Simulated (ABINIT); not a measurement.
Here is an ABINIT 10.8.3 (patched build) calculation.

run.abi

```
# Pseudopotentials
pp_dirpath "./"
pseudos "Bi.GGA_PBE-JTH_sp.xml, Lu.GGA_PBE-JTH.xml"

# Structure
acell 3*1.0
rprim
     0.0000000000     5.8618680582     5.8618680582
     5.8618680582     0.0000000000     5.8618680582
     5.8618680582     5.8618680582     0.0000000000
ntypat 2
znucl 83 71
natom 2
typat 1 2
xred
     0.0000000000     0.0000000000     0.0000000000
     0.5000000000     0.5000000000     0.5000000000

# Plane-wave basis
ecut 17.0
pawecutdg 34.0
pawxcdev 0

# k points
kptopt 1
ngkpt 6 6 6
nshiftk 1
shiftk 0.0 0.0 0.0

# Exchange and correlation
ixc -116133

# Bands and occupations
nband 19
occopt 3
tsmear 0.05 eV

# SCF cycle
nstep 100
tolvrs 1.0e-9

# Output
iomode 3
prtwf 0
prtden 0
prteig 0
prtebands 0
enunit 1
```

Potentials or basis: JTH PAW PBE v2.0 sp.

The run is started by

```bash
$ abinit run.abi > log 2>&1
```

(1) Estimate the band gap on the k mesh.

Results:

(1) none (metal or under the smearing width).

Caveat: spin-orbit coupling is left out, which moves the levels of the heavy elements; this set keeps more shells in the core, which shifts pressures and gaps.

Cost: the PBEsol single point behind this (2 atoms in its input) took 30 s (wall time) on one thread of Arm Neoverse V2. The host was shared with other jobs, which can slow a run.
